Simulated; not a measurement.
# TiW (Cmmm): a series of runs

One crystal, TiW, is run at these levels: PBEsol; tasks: band structure, phonons, elastic constants.

Program: an electronic-structure code. These are calculated values, not measurements. Logs are shortened: lines on timing, memory, paths and dates and some standing lists are left out, and cuts for length are marked.

## (1) Starting point

It takes space group Cmmm (No. 65, orthorhombic). The conventional cell has a = 3.187 Å, b = 4.509 Å, c = 4.468 Å, α = 90.00°, β = 90.00°, γ = 90.00°. W (site symmetry mmm) has 4 Ti at 2.74 Å and 4 W at 2.76 Å as nearest neighbours. Ti (site symmetry mmm) is surrounded by 4 W at 2.74 Å and 4 Ti at 2.76 Å.

The cell comes from a database or a generator and needn't be the stable form of this composition.

## (2) Band structure, PBEsol, spin-orbit coupling, no magnetisation

input.yaml reads:

```yaml
crystal:
  lattice:
    - [1.59372522, -2.2546343387, 0.0]
    - [1.59372522, 2.2546343387, 0.0]
    - [0.0, 0.0, 4.4681168022]
  atoms:
    - { symbol: W, position: [0.5, 0.5, 0.5] }
    - { symbol: Ti, position: [0.0, 0.0, 0.0] }
hamiltonian:
  xc: pbesol
  pseudopotentials: { kind: paw_fr }
magnetization:
  noncollinear: true
  spin_orbit: true
kpoints:
  mp_grid: { grid: [10, 10, 6] }
  band_path:
    path:
      - [[0.0, 0.0, 0.0], [0.3749150209, 0.3749150209, 0.0], [0.0, 0.5, 0.0], [0.0, 0.5, 0.5], [0.3749150209, 0.3749150209, 0.5], [0.0, 0.0, 0.5], [0.0, 0.0, 0.0], [-0.5, 0.5, 0.0], [-0.3749150209, 0.6250849791, 0.0], [-0.3749150209, 0.6250849791, 0.5], [-0.5, 0.5, 0.5], [-0.5, 0.5, 0.0]]
      - [[0.0, 0.0, 0.5], [-0.5, 0.5, 0.5]]
    npoints: 14
scf:
  occupations: { method: fermi_dirac, width: 0.05 }
  n_extra_bands: 6
output:
  forces: true
  stress: true
  eigenvalues: true
  fatbands: false
```

Potentials or basis: built-in PAW.

Launch:

```console
$ dft run input.yaml --threads 2 --pin off --max-ram 5632MiB --backend cpu --events-out ev --progress --plain --runs-dir out
```

The program printed:

```text
Warning: RAYON_NUM_THREADS=2 ignored (pool sized by the plan → 2); use --threads N
scf.n_extra_bands = 6 over 26 filled bands (N_el = 26.0): the run solves 32 bands
Engine: dft, aarch64-unknown-linux-gnu
Pseudopotentials: kind: paw_fr
Pseudopotential: W, paw_fr, valence charge 14, recommended cutoff 420 eV (normal), W.paw#standard-fr
Pseudopotential: Ti, paw_fr, valence charge 12, recommended cutoff 420 eV (normal), Ti.paw#standard-fr
Functional definition: PBEsol
  exchange = pbesol_x
  correlation = pbesol_c
non-collinear run that drives no moment, with spin-orbit: no starting moment large enough to seed its density (crystal.atoms[].spin), no starting occupations that ask for one, no magnetisation constraint and no magnetic field, so the semilocal B_xc is pinned to zero
Crystal: 2 atoms, lattice volume = 32.110 Å³
Basis set: ecut = 420 eV, 633 PW (Γ), exchange–correlation on 40×40×60 points (8 copies of the dense FFT grid, shifted against one another)
Bands: 32, of which v1, the nominal top of the filled ones, is band 26 counted from 1 (25 counted from 0)
Symmetry: 8 space group operations + 8 with time reversal
Magnetic group: BNS 65.482 (UNI 580), of the structure as read, at distance tolerance 3.2e-5 Å
k-points: 124 of 600
Projection manifold: j_resolved (fully-relativistic pseudo-atomic orbitals)
Non-local potential: W, projectors of the file, l = 0: 3, l = 1: 4, l = 2: 4, l = 3: 2
Non-local potential: Ti, projectors of the file, l = 0: 3, l = 1: 4, l = 2: 6, l = 3: 2
PAW form: soft (Blöchl's): semilocal exchange-correlation on the pseudo side does not see the compensation charge
PAW frozen core: W, regenerated for the run's functional, and the local potential with it (the file was generated under x = pbe(κ = 0.804, μ = 0.2195149727645171), c = pbe(β = 0.06672455060314922))
PAW frozen core: Ti, regenerated for the run's functional, and the local potential with it (the file was generated under x = pbe(κ = 0.804, μ = 0.2195149727645171), c = pbe(β = 0.06672455060314922))
PAW one-centre angular grid: W, 590 points (default); XC on 64 Gauss nodes
PAW one-centre angular grid: Ti, 590 points (default); XC on 96 Gauss nodes
Initial density: superposition of atomic densities (chi_scale 0.1, normalization cell, long waves kept (reshape's long-wave potential 0.00 eV rms))
Initial wavefunctions: pseudopotential atomic-orbital guess
Functional: x = pbesol(κ = 0.804, μ = 0.12345679012345678), c = pbesol(β = 0.046)
SCF iter   1: F=—  HF=-12758.486274 eV  |F-HF|=—  |Δ(HF+E_count)|=         —  Δρ=2.09e-1  dr2=4.12e1  dr2_m=0.00e0 (ungated)  ethr=3.10e-3  |M|=0.00e0 ∫|m|=0.00e0 μB  |m|>n=0.0e0 m-floor=0.0e0 τ_xc=0.0e0  β_m=0.30  ⟨swp⟩=5.6  Hψ=9227  notcnv=0
preconditioner: auto → none  [metal: Δε(μ)=0.006 eV  Ē_g=3.614 eV  σ=0.050 eV  W_gap=0.03  n_scr=6 (ndim 8)  ℏωp=20.7 eV  f_vac=0.000  D(μ)=2.56/eV (n_scr^D=30)  sad-step TF]
SCF iter   2: F=—  HF=-12755.189659 eV  |F-HF|=—  |Δ(HF+E_count)|=    3.30e0  Δρ=6.06e-2  dr2=1.59e0  dr2_m=0.00e0 (ungated)  ethr=3.10e-3  |M|=0.00e0 ∫|m|=0.00e0 μB  |m|>n=0.0e0 m-floor=0.0e0 τ_xc=0.0e0  β_m=0.31  ⟨swp⟩=3.4  Hψ=4696  notcnv=0  defer=34
SCF iter   3: F=—  HF=-12754.775573 eV  |F-HF|=—  |Δ(HF+E_count)|=   4.14e-1  Δρ=3.39e-2  dr2=4.06e-1  dr2_m=0.00e0 (ungated)  ethr=3.10e-3  |M|=0.00e0 ∫|m|=0.00e0 μB  |m|>n=0.0e0 m-floor=0.0e0 τ_xc=0.0e0  β_m=0.36  ⟨swp⟩=4.2  Hψ=4453  notcnv=0  defer=34
SCF iter   4: F=—  HF=-12754.733512 eV  |F-HF|=—  |Δ(HF+E_count)|=   4.21e-2  Δρ=1.16e-2  dr2=4.67e-2  dr2_m=0.00e0 (ungated)  ethr=1.56e-3  |M|=0.00e0 ∫|m|=0.00e0 μB  |m|>n=0.0e0 m-floor=0.0e0 τ_xc=0.0e0  β_m=0.54  ⟨swp⟩=2.8  Hψ=3413  notcnv=0  defer=34
SCF iter   5: F=—  HF=-12754.737610 eV  |F-HF|=—  |Δ(HF+E_count)|=   4.10e-3  Δρ=2.90e-3  dr2=2.67e-3  dr2_m=0.00e0 (ungated)  ethr=1.79e-4  |M|=0.00e0 ∫|m|=0.00e0 μB  |m|>n=0.0e0 m-floor=0.0e0 τ_xc=0.0e0  β_m=0.55  ⟨swp⟩=3.1  Hψ=3184  notcnv=0  defer=36
SCF iter   6: F=—  HF=-12754.737401 eV  |F-HF|=—  |Δ(HF+E_count)|=   2.09e-4  Δρ=7.67e-4  dr2=1.26e-4  dr2_m=0.00e0 (ungated)  ethr=1.03e-5  |M|=0.00e0 ∫|m|=0.00e0 μB  |m|>n=0.0e0 m-floor=0.0e0 τ_xc=0.0e0  β_m=0.60  ⟨swp⟩=2.1  Hψ=2374  notcnv=0  defer=36
SCF iter   7: F=—  HF=-12754.737373 eV  |F-HF|=—  |Δ(HF+E_count)|=   2.80e-5  Δρ=3.65e-4  dr2=7.10e-5  dr2_m=0.00e0 (ungated)  ethr=4.84e-7  |M|=0.00e0 ∫|m|=0.00e0 μB  |m|>n=0.0e0 m-floor=0.0e0 τ_xc=0.0e0  β_m=0.59  ⟨swp⟩=2.5  Hψ=2978  notcnv=0  defer=36
SCF iter   8: F=—  HF=-12754.737362 eV  |F-HF|=—  |Δ(HF+E_count)|=   1.03e-5  Δρ=5.31e-5  dr2=1.04e-6  dr2_m=0.00e0 (ungated)  ethr=2.73e-7  |M|=0.00e0 ∫|m|=0.00e0 μB  |m|>n=0.0e0 m-floor=0.0e0 τ_xc=0.0e0  β_m=0.80  ⟨swp⟩=2.0  Hψ=2320  notcnv=0  defer=36
SCF iter   9: F=-12754.737362 eV  HF=-12754.737362 eV  |F-HF|=2.62e-9  |Δ(HF+E_count)|=   2.43e-7  Δρ=3.17e-6  dr2=3.76e-9  dr2_m=0.00e0 (ungated)  ethr=3.85e-10  |M|=0.00e0 ∫|m|=0.00e0 μB  |m|>n=0.0e0 m-floor=0.0e0 τ_xc=0.0e0  ⟨swp⟩=7.8  Hψ=8805  notcnv=0
SCF 1 converged in 9 iterations: F = -12754.737362 eV  dr2 = 3.76e-9
NSCF: frozen V_eff on 170 k-points
SCF converged after 9 iterations
Magnetization: |M| = 0.0000 μB,  M = (+0.0000, +0.0000, +0.0000) μB
Absolute magnetization: 0.0000 μB (∫|m|)
  site 0: m = (+0.0000, +0.0000, +0.0000) μB, |m| = 0.0000 μB  (R = 1.13 Å)
  site 1: m = (+0.0000, +0.0000, +0.0000) μB, |m| = 0.0000 μB  (R = 1.13 Å)
Free energy (F): -12754.737362 eV
Harris-Foulkes:  -12754.737362 eV  (|F-HF|=2.62e-9)
Internal energy: -12754.712096 eV  (E = F + TS)
E sigma→0 (E₀):  -12754.724729 eV
Entropy (-TS):   -0.025266 eV (-12.633 meV/atom)
Fermi energy:    17.796216 eV
--- Per-component energies (eV) ---
  E_band       = -239.466042
  E_kinetic    = 722.625146
  E_local      = -1390.903745  (includes V_loc(G=0)·N_el)
  E_nonlocal   = 8.335279
  E_hartree    = 538.520637
  E_xc         = -361.575074
  E_vxc        = -360.055212  (∫ρ·V_xc dr)
  E_paw        = -9478.960886  (= ΣΔE_a)
  E_vpaw       = -296.509308  (= ΣTr[D̂ρ^β])
  E_aug_tail   = 0.000051  (compensation charges beyond the density's cutoff)
  E_ewald      = -2793.120020
  E_core_change = 0.366515  (= ΣΔE_core)
  E_smearing   = -0.025266  (= −TS)
  E_closure    = 0.000000  (closes the sum)
  Σ components = -12754.737362   (vs F -12754.737362, Δ=0.00e0)
--- Forces (eV/Å), atoms counted from 1 ---
  atom   1  W     -0.00000000     0.00000000     0.00000000
  atom   2  Ti     0.00000000     0.00000000     0.00000000
  max |Σ_I F_I| component: 3.16e-30 eV/Å
--- Stress (GPa, compression-positive) ---
       -5.520134       0.000000       0.000000
        0.000000      -4.419811       0.000000
        0.000000       0.000000      -5.261534
  P = ⅓ Tr σ = -5.0672 GPa (-50.672 kbar)
--- Band table (eV; the first three rows and the last of 124) ---
  k-point 0: bands = ["-55.2851", "-55.2851", "-38.2677", "-38.2677", "-26.5734", "-26.5734", "-16.9369", "-16.9369", "-16.4369", "-16.4369", "-14.8417", "-14.8417", "-14.2110", "-14.2110", "-14.1002", "-14.1002", "10.1639", "10.1639", "13.7394", "13.7394", "15.7655", "15.7655", "18.1003", "18.1003", "18.2526", "18.2526", "18.4856", "18.4856", "19.2615", "19.2615", "20.6794", "20.6794"]
  k-point 1: bands = ["-55.2851", "-55.2851", "-38.2682", "-38.2682", "-26.5723", "-26.5723", "-16.9163", "-16.9163", "-16.4346", "-16.4346", "-14.8555", "-14.8555", "-14.2304", "-14.2304", "-14.1013", "-14.1013", "10.4133", "10.4133", "13.7868", "13.7868", "15.8352", "15.8352", "18.1470", "18.1470", "18.2907", "18.2907", "18.4499", "18.4499", "18.6576", "18.6576", "20.5985", "20.5985"]
  k-point 2: bands = ["-55.2850", "-55.2850", "-38.2691", "-38.2691", "-26.5702", "-26.5702", "-16.8736", "-16.8736", "-16.4299", "-16.4299", "-14.8859", "-14.8859", "-14.2681", "-14.2681", "-14.1036", "-14.1036", "11.0311", "11.0311", "13.7945", "13.7945", "15.9960", "15.9960", "17.3526", "17.3526", "18.0634", "18.0634", "18.3145", "18.3145", "19.1267", "19.1267", "20.2597", "20.2597"]
  k-point 123: bands = ["-55.1762", "-55.1762", "-38.1172", "-38.1172", "-26.8351", "-26.8351", "-17.3712", "-17.3712", "-16.9259", "-16.9259", "-15.2251", "-15.2251", "-14.6059", "-14.6059", "-14.3280", "-14.3280", "13.8700", "13.8700", "15.0104", "15.0104", "15.9725", "15.9725", "16.6025", "16.6025", "17.9882", "17.9882", "18.9855", "18.9855", "19.0427", "19.0427", "19.6843", "19.6843"]
```

bands.tsv:

```text
[... 182 lines left out ...]
```

It took 27 s on 2 threads of Arm Neoverse V1, shared host; peak memory 0.57 GiB.

What came out:

```
Free energy            : -12754.7374 eV
Pressure               : -5.1 GPa
Band gap on the k mesh : none (metal or under the smearing width)
```

Stress tensor (GPa, compression positive):
```
-5.52  0.00  0.00
 0.00 -4.42  0.00
 0.00  0.00 -5.26
```

Levels at the corners of the path, in eV from the Fermi level:
```tsv
point	band 23	band 24	band 25	band 26	band 27	band 28	band 29	band 30
Γ	0.30	0.30	0.46	0.46	0.69	0.69	1.47	1.47
X	-1.77	-1.77	-0.12	-0.12	2.60	2.60	2.92	2.92
S	-1.38	-1.38	-0.71	-0.71	-0.05	-0.05	2.68	2.68
R	-0.95	-0.95	0.98	0.98	1.72	1.72	2.84	2.84
A	-1.38	-1.38	-1.15	-1.15	-0.89	-0.89	3.25	3.25
Z	-0.89	-0.89	0.13	0.13	0.42	0.42	2.28	2.28
Γ	0.30	0.30	0.46	0.46	0.69	0.69	1.47	1.47
Y	-1.61	-1.61	1.27	1.27	3.03	3.03	3.59	3.59
X1	-1.77	-1.77	-0.12	-0.12	2.60	2.60	2.92	2.92
A1	-1.38	-1.38	-1.15	-1.15	-0.89	-0.89	3.25	3.25
T	-1.19	-1.19	0.19	0.19	1.19	1.19	1.25	1.25
Y	-1.61	-1.61	1.27	1.27	3.03	3.03	3.59	3.59
Z	-0.89	-0.89	0.13	0.13	0.42	0.42	2.28	2.28
T	-1.19	-1.19	0.19	0.19	1.19	1.19	1.25	1.25
```

Caveat: the PAW data sets come from PBE, with cores solved anew for the run's functional, which leaves a small shift of forces and pressure.

(Part 1 of 2 ends here.)
